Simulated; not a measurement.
**ThCl4 (database structure): how the settings move a single-point run**

How sensitive is a single-point run of ThCl4 (database structure) to its settings? A reference run comes first, then three runs with altered input.

Method: reference: DFT PBE, plane waves, PAW, scalar-relativistic, no spin polarisation.

1 further run of the same task is left out (it didn't finish).

## Step 1: The structure to begin with

The structure is tetragonal, space group I4_1/amd (No. 141). The conventional cell has a = 8.477 Å, b = 8.477 Å, c = 7.470 Å, α = 90.00°, β = 90.00°, γ = 90.00°. Th (site symmetry -4m2) has 8 Cl at 2.70 to 2.94 Å as nearest neighbours. Around Cl (site symmetry m) lie 2 Th at 2.70 to 2.94 Å.

Coordinates:

```
CELL_PARAMETERS angstrom
-4.23830 4.23830 3.73516
4.23830 -4.23830 3.73516
4.23830 4.23830 -3.73516
ATOMIC_POSITIONS crystal
Th 0.12500 0.87500 0.25000
Th 0.87500 0.12500 0.75000
Cl 0.35600 0.79500 0.56100
Cl 0.79500 0.73400 0.43900
Cl 0.73400 0.79500 0.93900
Cl 0.79500 0.35600 0.06100
Cl 0.64400 0.20500 0.43900
Cl 0.20500 0.64400 0.93900
Cl 0.26600 0.20500 0.06100
Cl 0.20500 0.26600 0.56100
```

## Step 2: The reference run

Input file input.yaml:

```yaml
crystal:
  lattice:
    - [-4.238302, 4.238302, 3.735157]
    - [4.238302, -4.238302, 3.735157]
    - [4.238302, 4.238302, -3.735157]
  atoms:
    - { symbol: Th, position: [0.125, 0.875, 0.25] }
    - { symbol: Th, position: [0.875, 0.125, 0.75] }
    - { symbol: Cl, position: [0.356, 0.795, 0.561] }
    - { symbol: Cl, position: [0.795, 0.734, 0.439] }
    - { symbol: Cl, position: [0.734, 0.795, 0.939] }
    - { symbol: Cl, position: [0.795, 0.356, 0.061] }
    - { symbol: Cl, position: [0.644, 0.205, 0.439] }
    - { symbol: Cl, position: [0.205, 0.644, 0.939] }
    - { symbol: Cl, position: [0.266, 0.205, 0.061] }
    - { symbol: Cl, position: [0.205, 0.266, 0.561] }
  symmetry: { tolerance: 0.0003 }
kpoints:
  mp_grid: { grid: [3, 3, 3], shift: [0, 0, 0] }
magnetization:
  spin_polarized: false
scf:
  occupations: { method: gaussian, width: 0.0953 }
hamiltonian:
  pseudopotentials: { kind: paw }
  xc: pbe
basis:
  ecutwfc: 420
output:
  forces: true
  stress: true
  eigenvalues: true
  write_density: true
  write_potential: true
  elf: true
  volumetric_format: npy
```

Launch:

```
> dft run input.yaml --threads 1 --pin off --max-ram 2560MiB --backend cpu --events-out ev --progress --plain --runs-dir out
```

What it wrote (excerpt; [...] marks lines left out):

```text
Warning: RAYON_NUM_THREADS=1 ignored (pool sized by the plan → 1); use --threads N
[...]
Pseudopotentials: kind: paw
Pseudopotential: Th, paw, valence charge 12, recommended cutoff 420 eV (normal), Th.paw
Pseudopotential: Cl, paw, valence charge 7, recommended cutoff 420 eV (normal), Cl.paw
Functional definition: PBE
[...]
Crystal: 10 atoms, lattice volume = 268.382 Å³
Basis set: ecut = 420 eV, 5225 PW (Γ), exchange–correlation on 96×96×96 points (8 copies of the dense FFT grid, shifted against one another)
Bands: 50, of which v1, the nominal top of the filled ones, is band 40 counted from 1 (39 counted from 0)
Symmetry: 16 space group operations
Space group: I41/amd (ITA 141), of the structure as read, at distance tolerance 1.9e-3 Å
k-points: 6 of 27
[...]
SCF iter   1: F=—  HF=-35124.912624 eV  |F-HF|=—  |Δ(HF+E_count)|=         —  Δρ=3.00e-3  dr2=6.05e-3  ethr=1.77e-3  ⟨swp⟩=5.0  Hψ=1045  notcnv=0
[...]
SCF iter   6: F=-35124.924431 eV  HF=-35124.924431 eV  |F-HF|=4.21e-8  |Δ(HF+E_count)|=   2.58e-6  Δρ=3.87e-6  dr2=4.65e-8  ethr=1.25e-10  ⟨swp⟩=16.2  Hψ=2901  notcnv=0
[...]
SCF converged after 6 iterations
Free energy (F): -35124.924431 eV
[...]
E sigma→0 (E₀):  -35124.924431 eV
Fermi energy:    6.050534 eV
[...]
--- Forces (eV/Å), atoms counted from 1 ---
  atom   1  Th    -0.00000000    -0.00000000     0.00000000
  atom   2  Th     0.00000000     0.00000000     0.00000000
  atom   3  Cl     0.00000000     0.07846291     0.09579689
  atom   4  Cl    -0.07846291    -0.00000000     0.09579689
  atom   5  Cl    -0.00000000    -0.07846291     0.09579689
  atom   6  Cl     0.07846291    -0.00000000     0.09579689
  atom   7  Cl     0.00000000    -0.07846291    -0.09579689
  atom   8  Cl    -0.07846291    -0.00000000    -0.09579689
[...]
--- Stress (GPa, compression-positive) ---
        2.004098       0.000000       0.000000
        0.000000       2.004098      -0.000000
        0.000000      -0.000000       1.096495
  P = ⅓ Tr σ = 1.7016 GPa (17.016 kbar)
--- Band table (eV; the first three rows and the last of 6) ---
[...]
```

It took 7.5 s on 1 thread of Arm Neoverse V1, shared host; peak memory 0.48 GiB.

## Step 3: Changed: preconditioner local_kerker, ecutwfc 800 eV

input.yaml: that of step 2 with these lines changed.

```diff
@@ -23,2 +23,3 @@
   occupations: { method: gaussian, width: 0.0953 }
+  mixing: { preconditioner: local_kerker }
 hamiltonian:
@@ -27,3 +28,3 @@
 basis:
-  ecutwfc: 420
+  ecutwfc: "800 eV"
 output:
@@ -32,5 +33 @@
   eigenvalues: true
-  write_density: true
-  write_potential: true
-  elf: true
-  volumetric_format: npy
```

Launch:

```
> dft run input.yaml --threads 1 --pin off --max-ram 2560MiB --backend cpu --events-out ev --progress --plain --runs-dir out
```

What it wrote (excerpt; [...] marks lines left out):

```text
Warning: RAYON_NUM_THREADS=1 ignored (pool sized by the plan → 1); use --threads N
[...]
[... 4 set-up lines as earlier in the session ...]
[...]
Crystal: 10 atoms, lattice volume = 268.382 Å³
Basis set: ecut = 800 eV, 13817 PW (Γ), exchange–correlation on 144×144×144 points (8 copies of the dense FFT grid, shifted against one another)
Bands: 50, of which v1, the nominal top of the filled ones, is band 40 counted from 1 (39 counted from 0)
[... 2 set-up lines as earlier in the session ...]
k-points: 6 of 27
[...]
SCF iter   1: F=—  HF=-35124.915281 eV  |F-HF|=—  |Δ(HF+E_count)|=         —  Δρ=3.04e-3  dr2=6.04e-3  ethr=1.77e-3  ⟨swp⟩=4.8  Hψ=1062  notcnv=0
[...]
SCF iter   6: F=-35124.929090 eV  HF=-35124.929090 eV  |F-HF|=1.72e-9  |Δ(HF+E_count)|=   7.68e-8  Δρ=1.48e-6  dr2=4.34e-9  ethr=1.25e-10  ⟨swp⟩=11.7  Hψ=1476  notcnv=0
[...]
SCF converged after 6 iterations
Free energy (F): -35124.929090 eV
[...]
E sigma→0 (E₀):  -35124.929090 eV
Fermi energy:    6.050158 eV
[...]
--- Forces (eV/Å), atoms counted from 1 ---
  atom   1  Th     0.00000000     0.00000000     0.00000000
  atom   2  Th     0.00000000     0.00000000     0.00000000
  atom   3  Cl    -0.00000000     0.07764958     0.09632499
  atom   4  Cl    -0.07764958    -0.00000000     0.09632499
  atom   5  Cl     0.00000000    -0.07764958     0.09632499
  atom   6  Cl     0.07764958     0.00000000     0.09632499
  atom   7  Cl    -0.00000000    -0.07764958    -0.09632499
  atom   8  Cl    -0.07764958    -0.00000000    -0.09632499
[...]
--- Stress (GPa, compression-positive) ---
        1.996354      -0.000000       0.000000
       -0.000000       1.996354      -0.000000
        0.000000       0.000000       1.091947
  P = ⅓ Tr σ = 1.6949 GPa (16.949 kbar)
--- Band table (eV; the first three rows and the last of 6) ---
[...]
```

Wall time 15 s (1 thread of Arm Neoverse V1, shared host); peak memory 0.81 GiB.

Changing the mixing and cutoff hardly moves the energy: -0.5 meV/atom.

## Step 4: A run with other settings

input.yaml: that of step 2 with these lines changed.

```diff
@@ -18,3 +18,3 @@
 kpoints:
-  mp_grid: { grid: [3, 3, 3], shift: [0, 0, 0] }
+  mp_grid: { grid: [1, 1, 1], shift: [0, 0, 0] }
 magnetization:
@@ -23,2 +23,3 @@
   occupations: { method: gaussian, width: 0.0953 }
+  algorithm: direct_min
 hamiltonian:
@@ -28,2 +29,3 @@
   ecutwfc: 420
+  xc_grid: 2
 output:
@@ -32,5 +34 @@
   eigenvalues: true
-  write_density: true
-  write_potential: true
-  elf: true
-  volumetric_format: npy
```

Launch:

```
> dft run input.yaml --threads 1 --pin off --max-ram 2560MiB --backend cpu --events-out ev --progress --plain --runs-dir out
```

What it wrote (excerpt; [...] marks lines left out):

```text
Warning: RAYON_NUM_THREADS=1 ignored (pool sized by the plan → 1); use --threads N
[...]
[... 4 set-up lines as earlier in the session ...]
[...]
Crystal: 10 atoms, lattice volume = 268.382 Å³
Basis set: ecut = 420 eV, 5225 PW (Γ), exchange–correlation on 96×96×96 points (8 copies of the dense FFT grid, shifted against one another)
Bands: 50, of which v1, the nominal top of the filled ones, is band 40 counted from 1 (39 counted from 0)
[... 2 set-up lines as earlier in the session ...]
k-points: 1
[...]
SCF iter   1: F=—  HF=-35122.680696 eV  |F-HF|=—  |Δ(HF+E_count)|=         —  Δρ=6.16e-3  dr2=1.17e-1  ethr=1.77e-3  ⟨swp⟩=6.0  Hψ=234  notcnv=0
[...]
SCF converged after 8 iterations
Stability not checked: this state was not tested for a lower state beside it, because a direct minimisation reached the state, and no test of it is asked (direct_minimisation; see scf.lower_state_search)
Free energy (F): -35122.686783 eV
[...]
E sigma→0 (E₀):  -35122.686783 eV
Fermi energy:    6.162737 eV
[...]
--- Forces (eV/Å), atoms counted from 1 ---
  atom   1  Th     0.00000000     0.00000000    -0.00000000
  atom   2  Th     0.00000000    -0.00000000    -0.00000000
  atom   3  Cl     0.00000000     0.05439406     0.13292952
  atom   4  Cl    -0.05439406     0.00000000     0.13292952
  atom   5  Cl     0.00000000    -0.05439406     0.13292952
  atom   6  Cl     0.05439406     0.00000000     0.13292952
  atom   7  Cl     0.00000000    -0.05439406    -0.13292952
  atom   8  Cl    -0.05439406     0.00000000    -0.13292952
[...]
--- Stress (GPa, compression-positive) ---
        4.752910       0.000000       0.000000
        0.000000       4.752910       0.000000
        0.000000       0.000000       3.920154
  P = ⅓ Tr σ = 4.4753 GPa (44.753 kbar)
--- Band table (eV) ---
[...]
```

Wall time 4.8 s (1 thread of Arm Neoverse V1, shared host); peak memory 0.36 GiB.

## Step 5: Checking the result

The program finished normally. Convergence says nothing about whether the input makes sense.

The suspect setting: kpoints.mp_grid.grid is [1, 1, 1]. Band dispersion is ignored when only one k-point is used.

The way back: set kpoints.mp_grid.grid to [3, 3, 3].

Changing the k-point mesh and solver moves the energy by +223.8 meV/atom, and the pressure goes from 1.7 to 4.5 GPa and the gap on the mesh goes from 3.74 to 3.71 eV. The energy is not variational in the mesh, so the sign tells nothing. Of the settings changed, the mesh is the one that moves energies this far. A gap read on a mesh depends on which points the mesh holds, and a coarse mesh shifts the density too.

## Step 6: The same system, input altered

input.yaml: that of step 2 with these lines changed.

```diff
@@ -23,2 +23,3 @@
   occupations: { method: gaussian, width: 0.0953 }
+  n_extra_bands: 4
 hamiltonian:
@@ -32,5 +33,2 @@
   eigenvalues: true
-  write_density: true
-  write_potential: true
-  elf: true
-  volumetric_format: npy
+total_charge: 1
```

Launch:

```
> dft run input.yaml --threads 1 --pin off --max-ram 2560MiB --backend cpu --events-out ev --progress --plain --runs-dir out
```

What it wrote (excerpt; [...] marks lines left out):

```text
Warning: RAYON_NUM_THREADS=1 ignored (pool sized by the plan → 1); use --threads N
scf.n_extra_bands = 4 over 40 filled bands (N_el = 79.0): the run solves 44 bands
[...]
[... 4 set-up lines as earlier in the session ...]
[...]
Crystal: 10 atoms, lattice volume = 268.382 Å³
Basis set: ecut = 420 eV, 5225 PW (Γ), exchange–correlation on 96×96×96 points (8 copies of the dense FFT grid, shifted against one another)
Bands: 44, of which v1, the nominal top of the filled ones, is band 40 counted from 1 (39 counted from 0)
[... 2 set-up lines as earlier in the session ...]
k-points: 6 of 27
[...]
SCF converged after 7 iterations
Free energy (F): -35128.807341 eV
[...]
E sigma→0 (E₀):  -35128.778939 eV
Entropy (-TS):   -0.056804 eV (-5.680 meV/atom)
Fermi energy:    3.730244 eV
[...]
--- Forces (eV/Å), atoms counted from 1 ---
  atom   1  Th     0.00000000    -0.00000000     0.00000000
  atom   2  Th     0.00000000     0.00000000     0.00000000
  atom   3  Cl     0.00000000     0.21579929     0.06881986
  atom   4  Cl    -0.21579929     0.00000000     0.06881986
  atom   5  Cl     0.00000000    -0.21579929     0.06881986
  atom   6  Cl     0.21579929    -0.00000000     0.06881986
  atom   7  Cl     0.00000000    -0.21579929    -0.06881986
  atom   8  Cl    -0.21579929     0.00000000    -0.06881986
[...]
--- Stress (GPa, compression-positive) ---
        2.969271       0.000000       0.000000
        0.000000       2.969271      -0.000000
        0.000000      -0.000000       0.284614
  P = ⅓ Tr σ = 2.0744 GPa (20.744 kbar)
--- Band table (eV; the first three rows and the last of 6) ---
[...]
```

Run time: 5.6 s. Hardware: 1 thread of Arm Neoverse V1, shared host; peak memory 0.49 GiB.

## Step 7: A look at that input

This run ends as converged. That alone doesn't make the input a sound one.

The suspect setting: total_charge is 1. With this charge the calculation describes a differently charged system.

The way back: delete total_charge (the default then holds).

A change of charge puts the total energy on another scale; the pressure goes from 1.7 to 2.1 GPa, the Fermi level moves into a band, so no gap parts filled from empty levels (it was 3.74 eV) and the largest force goes from 0.12 to 0.23 eV/Å. A charged periodic cell is neutralised by a uniform background, so its energy and pressure also depend on the cell's size.

## Step 8: Comparison

| run | ending | energy change | pressure (GPa) | gap (eV) | force (eV/Å) | cycles | time |
| --- | --- | --- | --- | --- | --- | --- | --- |
| reference | converged | 0 | 1.7 | 3.74 | 0.12 | 6 | 7.5 s |
| 1: preconditioner local_kerker, ecutwfc 800 eV | converged | -0.5 meV/atom | 1.7 | 3.74 | 0.12 | 6 | 15 s |
| 2: mp_grid.grid [1, 1, 1], scf.algorithm direct_min, xc_grid 2 | converged | +223.8 meV/atom | 4.5 | 3.71 | 0.14 | 8 | 4.8 s |
| 3: n_extra_bands 4, total_charge 1 | converged | not comparable | 2.1 | 0.00 | 0.23 | 7 | 5.6 s |

Times don't compare one to one where runs were asked for different outputs or read a saved state (see the inputs); cycles may leave out searches for a lower state.

Residual by cycle in the longest SCF loop of each run; runs are numbered as in the table. The quantity is the density residual dr2, in eV.

| cycle | reference | run 1 | run 2 | run 3 |
| --- | --- | --- | --- | --- |
| 1 | 0.00605 | 0.00604 | 0.117 | 0.418 |
| 2 | 0.00204 | 0.00207 | 0.19 | 0.0445 |
| 3 | 2.9e-4 | 7.9e-5 | 0.00303 | 0.0102 |
| 4 | 1.2e-5 | 5.2e-6 | 1.6e-4 | 4.8e-4 |
| 5 | 1.1e-6 | 1.3e-7 | 2.5e-6 | 1.8e-5 |
| 6 | 4.6e-8 | 4.3e-9 | 3.9e-7 | 6.3e-7 |
| 7 | - | - | 5.1e-8 | 3.0e-8 |
| 8 | - | - | 4.3e-10 | - |

What this shows: Of the converged runs whose energies compare with the reference's, «mp_grid.grid [1, 1, 1], scf.algorithm direct_min, xc_grid 2» moves the energy most (+223.8 meV/atom) and «preconditioner local_kerker, ecutwfc 800 eV» least (-0.5 meV/atom). Of the variants the dearest is «preconditioner local_kerker, ecutwfc 800 eV» (15 s), the cheapest «mp_grid.grid [1, 1, 1], scf.algorithm direct_min, xc_grid 2» (4.8 s), on a shared host. The gap of the reference lacks spin-orbit coupling, though the cell holds Th.

The reference has limits of its own: spin-orbit coupling, which can shrink the gap with elements this heavy, is left out.

These are semilocal Kohn-Sham gaps, which aren't the measured quantity. Such gaps usually fall short of the measured ones.
